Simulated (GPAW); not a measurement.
The system is TiAu.

```
Au Ti
1.0
     2.98648    0.00000    0.00000
    -1.49324    2.58636    0.00000
     0.00000    0.00000    4.55402
Au Ti
1 1
Direct
  0.33333 0.66667 0.50000
  0.00000 0.00000 0.00000
```

Measurements of this composition are mostly on another form, of space group No. 51.

Base run:

* Program: GPAW 26.7.0
* Functional: PBE
* Potentials or basis: GPAW PAW data sets (gpaw-data 1.2.1)
* Cutoff: 600 eV
* Basis: pw
* k mesh: 10 × 10 × 6
* Occupations: gaussian, width 0.05 eV
* Spin: no spin polarisation

Its results: band gap on the k mesh none (metal or under the smearing width); pressure -0.7 GPa.

**Question.** The run is repeated on the same cell with these changes: functional from PBE to RPBE; potentials or basis from GPAW PAW data sets (gpaw-data 1.2.1) to the program's PAW data sets (release 1.2.1) made for this functional. What comes out?

**Answer.** Band gap on the k mesh none (metal or under the smearing width); pressure 2.7 GPa.

Caveats: with these Cu and Au data sets, volumes or pressures lay over 1.5 % or 2 GPa off other programs in two to four cells of ten.

Wall time of the runs with 2 atoms in the input: RPBE single point, 39 s; PBE single point, 39 s. They ran on one thread of Arm Neoverse V1. Each time covers all that its run computed. The hosts were shared with other jobs.
